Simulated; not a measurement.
Convergence test, TiPt

Level of theory: DFT PBE, scalar-relativistic, plane waves, PAW.

```cif
data_structure
_symmetry_space_group_name_H-M 'P 1'
_symmetry_Int_Tables_number 1
_cell_length_a 3.1920
_cell_length_b 3.1920
_cell_length_c 3.1920
_cell_angle_alpha 90.000
_cell_angle_beta 90.000
_cell_angle_gamma 90.000
_cell_volume 32.52
loop_
_atom_site_label
_atom_site_type_symbol
_atom_site_fract_x
_atom_site_fract_y
_atom_site_fract_z
_atom_site_occupancy
Ti1 Ti 0.50000 0.50000 0.50000 1
Pt1 Pt 0.00000 0.00000 0.00000 1
```

```
Γ-centred k-mesh               : 14×14×14
occupation rule                : Gaussian smearing, 0.1 eV
spin treatment                 : unpolarised
valence charge of the PAW sets : Ti 12, Pt 18
```

The atoms are held and the plane-wave cutoff is swept. Energies are extrapolated to zero smearing and count from the reference run, 600 eV. The cell isn't necessarily relaxed at this level. Spin–orbit coupling is left out. Pressure is positive in compression and holds a correction for the finite cutoff (Pulay stress).

(1) Tried: 200, 250, 300, 350, 420, 500, 600 eV. From which plane-wave cutoff on does the energy per atom stay within 100, 10 and 1 meV of the reference?

## Answers

(1) 350 for 100 meV, 350 for 10 meV, 500 for 1 meV. The reference itself isn't shown to be converged.

```
cutoff (eV)  ΔE (meV/atom) P (GPa) plane waves at Γ
        200           8036     9.31               203
        250           1203    -0.49               257
        300            139    -2.59               389
        350           9.55    -2.13               461
        420           1.71    -2.13               619
        500           0.38    -2.14               799
        600           0.00    -2.14              1045
```

Timing: 7 timed runs behind this (PBE single point; inputs of 2 atoms) took 0.84 to 2.6 s of wall time each (median 1.2 s), on 2 threads (processor not recorded). The program was a development build.
